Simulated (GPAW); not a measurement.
Crystal: NaBi.

```
Bi Na
1.0
     3.40520    0.00000    0.00000
     0.00000    3.40520    0.00000
     0.00000    0.00000    4.86714
Bi Na
1 1
Direct
  0.00000 0.00000 0.00000
  0.50000 0.50000 0.50000
```

The cell is a database's computed one.

| Property | Result |
| --- | --- |
| Program | GPAW 26.7.0 |
| Task | single point |
| Functional | PBE |
| Potentials or basis | GPAW PAW data sets (gpaw-data 1.2.1) |
| Cutoff | 800 eV |
| Basis | pw |
| k mesh | 8 × 8 × 6 |
| Occupations | fermi-dirac, width 0.05 eV |
| Spin | no spin polarisation |

On this cell: pressure 0.8 GPa; largest force under 0.003 eV/Å; band gap on the k mesh none (metal or under the smearing width).

The same run follows on a disturbed copy (atoms moved at random, drawn with an rms of 0.05 Å):

```
Bi Na
1.0
     3.40520    0.00000    0.00000
     0.00000    3.40520    0.00000
     0.00000    0.00000    4.86714
Bi Na
1 1
Direct
  0.01001 0.00366 0.99654
  0.50623 0.50353 0.50396
```

**Question.** What changes?

**Answer.** The energy (extrapolated to zero smearing) moves by +0.7 meV/atom; pressure 0.8 GPa; largest force 0.072 eV/Å; band gap on the k mesh none (metal or under the smearing width).

Forces on the atoms (eV/Å):
```
Bi  -0.010  0.000  0.071
Na   0.010  0.000 -0.071
```

Stress tensor (GPa, compression positive):
```
 0.94  0.00 -0.01
 0.00  0.94  0.00
-0.01  0.00  0.62
```

Caveats: spin-orbit coupling is left out, which moves the levels of the heavy elements.

Run times: of two timed runs behind this (PBE single point; inputs of 2 atoms), the shorter took 51 s of wall time and the longer 2.7 min, on one thread of Arm Neoverse V1. The hosts were shared with other jobs, which can slow a run.
